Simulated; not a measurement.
HfTe2:

```
Hf Te
1.0
     3.99240    0.00000    0.00000
    -1.99620    3.45752    0.00000
     0.00000    0.00000    7.03236
Hf Te
1 2
Direct
  0.00000 0.00000 0.00000
  0.66667 0.33333 0.75270
  0.33333 0.66667 0.24730
```

The cell is a database's computed one.

- Program: an electronic-structure code
- Task: relaxation of cell and atoms
- Functional: BLYP
- Dispersion: D4
- Potentials or basis: built-in PAW
- Cutoff: 420 eV (not typed: the program's choice for these potentials)
- k mesh: 8 × 8 × 4
- Occupations: fermi-dirac, width 0.05 eV
- Spin: no spin polarisation

At the start: volume 32.36 Å³/atom.

**Question.** How do energy, volume and symmetry change on relaxing?

**Answer.** It ends after 6 steps and the volume is 30.66 Å³/atom (-5.2 %); space group P-3m1 (No. 164, to 0.05 Å).

The path:
| step | energy change (eV) | largest force (eV/Å) | volume (Å³) |
| --- | --- | --- | --- |
| 1 | 0.0000 | 0.3755 | 97.07 |
| 2 | -0.0357 | 0.0195 | 94.56 |
| 3 | -0.0455 | 0.0639 | 92.18 |
| 4 | -0.0463 | 0.0256 | 91.89 |
| 5 | -0.0464 | 0.0020 | 91.99 |
| 6 | -0.0456 | 0.0021 | 91.99 |

Final structure:
```xyz
3
Lattice="3.9943 0.0000 0.0000 -1.9971 3.4591 0.0000 0.0000 0.0000 6.6578" Properties=species:S:1:pos:R:3 pbc="T T T"
Hf    0.0000    0.0000    0.0000
Te    1.9971    1.1530    4.8990
Te    0.0000    2.3061    1.7588
```

Caveat: the plane-wave basis is chosen anew once the cell has moved, so the energies of steps on either side of that aren't comparable; the PAW data sets come from PBE, with cores solved anew for the run's functional, which leaves a small shift of forces and pressure.

The BLYP+D4 cell relaxation behind this (3 atoms in its input) took 34 s on 2 threads of Intel Xeon at 2.7 GHz, with a peak memory of 0.49 GiB. Command: `dft run input.yaml --threads 2 --pin off --max-ram 5632MiB --backend cpu --events-out ev --progress --plain --runs-dir out`. The host was shared with other jobs. The program was a development build.
